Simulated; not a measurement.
# Pa (I4/mmm): reference runs

Aim: a first look at Pa with PBE, on the cell as given and on a disturbed one.

All numbers are computed with an electronic-structure code; they aren't measurements. Logs are shortened: lines on timing, memory, paths and dates and some standing lists are left out, and cuts for length are marked.

### Step 1. The structure

Symmetry: I4/mmm, No. 139, tetragonal system. The conventional cell has a = 3.925 Å, b = 3.925 Å, c = 3.238 Å, α = 90.00°, β = 90.00°, γ = 90.00°. Around Pa (site symmetry 4/mmm) lie 10 Pa at 3.21 to 3.24 Å.

### Step 2. Single point, PBE

Input file input.yaml:

```yaml
crystal:
  lattice:
    - [-1.9625, 1.9625, 1.619]
    - [1.9625, -1.9625, 1.619]
    - [1.9625, 1.9625, -1.619]
  atoms:
    - { symbol: Pa, position: [0.0, 0.0, 0.0] }
kpoints:
  mp_grid: { grid: [11, 11, 11] }
scf:
  occupations: { method: fermi_dirac, width: 0.05 }
hamiltonian:
  xc: pbe
  pseudopotentials: { kind: all_electron, lapw: { basis_error: 0.001 } }
output:
  forces: true
  stress: true
  eigenvalues: true
  populations: true
```

Potentials or basis: all-electron LAPW, scalar-relativistic.

The run is started by

```bash
$ dft run input.yaml --threads 2 --pin off --max-ram 5120MiB --backend cpu --events-out ev --progress --plain --runs-dir out
```

Log:

```text
Warning: RAYON_NUM_THREADS=2 ignored (pool sized by the plan → 2); use --threads N
Pa: projections on atomic orbitals take those of the free atom 1s2 2s2 2p6 3s2 3p6 3d10 4s2 4p6 4d10 4f14 5s2 5p6 5d10 5f2 6s2 6p6 6d1 7s2, of charge +0.00 (hamiltonian.pseudopotentials.projection_atoms)
LAPW: plane waves up to 7.365 Å⁻¹, error target 1.0e-3 eV per atom; small_component_spin mean_spin; Pa in spheres of 1.607 Å, 31 of its electrons in bands, Dirac shells [] (how accurate: hamiltonian.pseudopotentials.lapw.basis_error, Limitations)
band count auto-derived: 25 (N_el = 31.0; filled up to band 16; 20 by the electrons, moments and atoms)
Engine: dft, aarch64-unknown-linux-gnu
Pseudopotentials: kind: all_electron
Pseudopotential: Pa, LAPW, valence charge 31, lapw/all_electron/scalar/gaussian/Pa, Koelling and Harmon's equation, gaussian nucleus
Functional definition: PBE
  parameter kappa = 0.804
  parameter beta = 0.06672455060314922
  exchange = pbe_x(kappa = kappa, mu = beta*pi^2/3)
  correlation = pbe_c(beta = beta)
Crystal: 1 atoms, lattice volume = 24.942 Å³
Basis set: ecut = 206.67493060394233 eV, 167 PW (Γ), exchange–correlation at level 2
Bands: 25, of which v1, the nominal top of the filled ones, is band 16 counted from 1 (15 counted from 0)
Symmetry: 16 space group operations
Space group: I4/mmm (ITA 139), of the structure as read, at distance tolerance 2.9e-5 Å
k-points: 126 of 1331
Non-local potential: Pa, projectors of the file, none
Initial density: superposition of atomic densities (chi_scale 0.1, normalization cell)
Initial wavefunctions: plane waves of lowest kinetic energy (no species holds an atomic orbital)
Functional: x = pbe(κ = 0.804, μ = 0.2195149727645171), c = pbe(β = 0.06672455060314922)
iter 1 solved again at ethr=9.93e-4 eV; its pass at ethr=1.00e-1 eV (dr2=3.08e-1 eV) is discarded
SCF iter   1: F=—  HF=-739900.782367 eV  |F-HF|=—  |Δ(HF+E_count)|=         —  Δρ=3.92e-2  dr2=3.09e-1  ethr=9.93e-4  ⟨swp⟩=2.3  Hψ=19292  notcnv=0
preconditioner: auto → Kerker (q_TF=auto, 2.829 Å⁻¹)  [metal: Δε(μ)=0.007 eV  Ē_g=14.379 eV  σ=0.050 eV  W_gap=0.04  n_scr=12 (ndim 8)  ℏωp=24.7 eV  f_vac=0.000  D(μ)=1.61/eV (n_scr^D=16)]
iter 2 solved again at ethr=8.55e-5 eV; its pass at ethr=9.93e-4 eV (dr2=2.65e-2 eV) is discarded
SCF iter   2: F=—  HF=-739898.754729 eV  |F-HF|=—  |Δ(HF+E_count)|=    2.03e0  Δρ=9.52e-3  dr2=2.65e-2  ethr=8.55e-5  ⟨swp⟩=2.0  Hψ=16577  notcnv=0
SCF iter   3: F=—  HF=-739898.580260 eV  |F-HF|=—  |Δ(HF+E_count)|=   1.74e-1  Δρ=1.02e-2  dr2=2.60e-2  ethr=8.55e-5  ⟨swp⟩=2.9  Hψ=10273  notcnv=0
SCF iter   4: F=—  HF=-739898.566624 eV  |F-HF|=—  |Δ(HF+E_count)|=         —  Δρ=3.72e-3  dr2=4.19e-3  ethr=8.40e-5  ⟨swp⟩=2.0  Hψ=8885  notcnv=0
the basis was enlarged: its passes take 363.5 KiB over the memory plan, 2 of 2 planned eigensolver slots
SCF iter   5: F=—  HF=-739898.563524 eV  |F-HF|=—  |Δ(HF+E_count)|=   3.10e-3  Δρ=2.50e-3  dr2=1.82e-3  ethr=1.35e-5  ⟨swp⟩=2.0  Hψ=8986  notcnv=0
SCF iter   6: F=—  HF=-739898.563070 eV  |F-HF|=—  |Δ(HF+E_count)|=   4.54e-4  Δρ=1.43e-3  dr2=5.93e-4  ethr=5.87e-6  ⟨swp⟩=2.0  Hψ=8970  notcnv=0
SCF iter   7: F=—  HF=-739898.562544 eV  |F-HF|=—  |Δ(HF+E_count)|=   5.26e-4  Δρ=4.28e-4  dr2=5.98e-5  ethr=1.91e-6  ⟨swp⟩=2.0  Hψ=8974  notcnv=0
SCF iter   8: F=—  HF=-739898.562470 eV  |F-HF|=—  |Δ(HF+E_count)|=   7.33e-5  Δρ=7.04e-5  dr2=1.88e-6  ethr=1.93e-7  ⟨swp⟩=2.0  Hψ=8976  notcnv=0
SCF iter   9: F=—  HF=-739898.562470 eV  |F-HF|=—  |Δ(HF+E_count)|=   4.95e-8  Δρ=1.24e-5  dr2=4.41e-8  ethr=6.07e-9  ⟨swp⟩=2.0  Hψ=8975  notcnv=0
SCF iter  10: F=-739898.562470 eV  HF=-739898.562470 eV  |F-HF|=6.75e-9  |Δ(HF+E_count)|=   1.76e-7  Δρ=2.77e-6  dr2=1.62e-9  ethr=1.42e-10  ⟨swp⟩=2.1  Hψ=8986  notcnv=0
SCF 1 converged in 10 iterations: F = -739898.562470 eV  dr2 = 1.62e-9
SCF converged after 10 iterations
Free energy (F): -739898.562470 eV
Harris-Foulkes:  -739898.562470 eV  (|F-HF|=6.75e-9)
Internal energy: -739898.541913 eV  (E = F + TS)
E sigma→0 (E₀):  -739898.552192 eV
Entropy (-TS):   -0.020557 eV (-20.557 meV/atom)
Fermi energy:    26.898915 eV
--- Per-component energies (eV) ---
  E_band       = -2011.431998
  E_kinetic    = 887797.338403
  E_xc         = -12689.956101
  E_electrostatic = -1615005.924216  (all electrons and nuclei)
  E_smearing   = -0.020557  (= −TS)
  E_closure    = 0.000000  (closes the sum)
  E_atoms      = -739890.188159  (free atoms, spherical and without spin; not in F)
  Σ components = -739898.562470   (vs F -739898.562470, Δ=0.00e0)
  Basis errors (estimates in eV, not in F): energy 1.7e-4 per atom: plane waves 1.2e-4 (6.3e-5 summed), levels above the bands 7.9e-57, relativity 3.7e-9, radial functions 4.7e-5, core shells 4.0e-8; eigenvalues (radial functions only) 5.0e-7; not estimated: angular momenta, meshes, grids; target (lapw.basis_error) 1.0e-3; muffin-tin radii Pa 1.607 Å
--- Forces (eV/Å), atoms counted from 1 ---
  atom   1  Pa    -0.00000000     0.00000000     0.00000000
  max |Σ_I F_I| component: 2.22e-31 eV/Å
--- Stress (GPa, compression-positive) ---
        0.089043       0.000000       0.000000
        0.000000       0.089043       0.000000
        0.000000       0.000000      -2.653632
  P = ⅓ Tr σ = -0.8252 GPa (-8.252 kbar)
--- Band table (eV; the first three rows and the last of 126) ---
  k-point 0: bands = ["-264.3265", "-167.0276", "-167.0276", "-166.9825", "-63.1948", "-63.1601", "-63.1470", "-63.1470", "-63.1339", "-15.0075", "10.3247", "10.3247", "10.7733", "22.2674", "26.5255", "26.5255", "26.7600", "27.4737", "28.7533", "28.7533", "29.6689", "29.6830", "29.7635", "30.0584", "30.0584"]
  k-point 1: bands = ["-264.3265", "-167.0276", "-167.0276", "-166.9825", "-63.1949", "-63.1599", "-63.1470", "-63.1467", "-63.1340", "-14.9761", "9.9307", "10.3435", "10.7028", "22.7288", "26.2740", "26.5132", "27.1251", "27.5003", "28.7422", "28.7586", "29.0784", "29.7111", "29.7235", "29.9627", "31.0848"]
  k-point 2: bands = ["-264.3265", "-167.0276", "-167.0276", "-166.9825", "-63.1950", "-63.1593", "-63.1471", "-63.1459", "-63.1341", "-14.8908", "8.9985", "10.3940", "10.5185", "23.6040", "26.2798", "26.4822", "27.5546", "27.5793", "28.5754", "28.7405", "29.0172", "29.7075", "29.7084", "29.8151", "32.6515"]
  k-point 125: bands = ["-264.3265", "-167.0276", "-167.0276", "-166.9825", "-63.1967", "-63.1547", "-63.1436", "-63.1436", "-63.1351", "-14.2540", "7.5312", "7.5653", "9.1045", "23.0383", "23.6187", "27.4054", "27.9822", "28.0057", "28.2807", "29.1087", "29.1637", "29.2678", "36.4788", "36.6173", "36.7643"]
--- Löwdin populations: 1 site ---
  site symbol       q [e]
     0     Pa     90.9925
  spilling = 0.000082 (of n_electrons = 91.000000)
```

Run time: 10 s. Hardware: 2 threads of Arm Neoverse V2, shared host; peak memory 0.35 GiB.

Results:

```yaml
Free_energy: -739898.5625 eV
Pressure: -0.8 GPa
Band_gap_on_the_k_mesh: none (metal or under the smearing width)
```

Caveat: an open f shell can end in a state above the lowest; spin-orbit coupling is left out, which moves the levels of the heavy elements.

### Step 3. Single point, PBE (cell strained at random at fixed volume)

Edit input.yaml of step 2 so:

```diff
@@ -2,7 +2,7 @@
   lattice:
-    - [-1.9625, 1.9625, 1.619]
-    - [1.9625, -1.9625, 1.619]
-    - [1.9625, 1.9625, -1.619]
+    - [-1.948814, 1.897004, 1.57386]
+    - [1.978051, -1.980374, 1.710358]
+    - [1.945504, 1.977064, -1.674919]
   atoms:
-    - { symbol: Pa, position: [0.0, 0.0, 0.0] }
+    - { symbol: Pa, position: [-0.02987, -0.03501, -0.031584] }
 kpoints:
```

Potentials or basis: all-electron LAPW, scalar-relativistic.

The run is started by

```bash
$ dft run input.yaml --threads 2 --pin off --max-ram 5120MiB --backend cpu --events-out ev --progress --plain --runs-dir out
```

Wall time 50 s (2 threads of Arm Neoverse V2, shared host); peak memory 0.91 GiB.

It converged, with:

```
Free energy            : -739898.5383 eV
Pressure               : -0.6 GPa
Band gap on the k mesh : none (metal or under the smearing width)
```

Stress tensor (GPa, compression positive):
```
 1.81 -0.14 -1.34
-0.14  0.81  3.25
-1.34  3.25 -4.37
```

Levels at points of the mesh, in eV from the Fermi level:
```tsv
k point	band 11	band 12	band 13	band 14	band 15	band 16	band 17	band 18	band 19	band 20
(0.00, 0.00, 0.00)	-16.58	-16.53	-16.15	-4.63	-0.38	-0.31	-0.03	0.50	1.86	1.95
```

Caveat: an open f shell can end in a state above the lowest; spin-orbit coupling is left out, which moves the levels of the heavy elements.
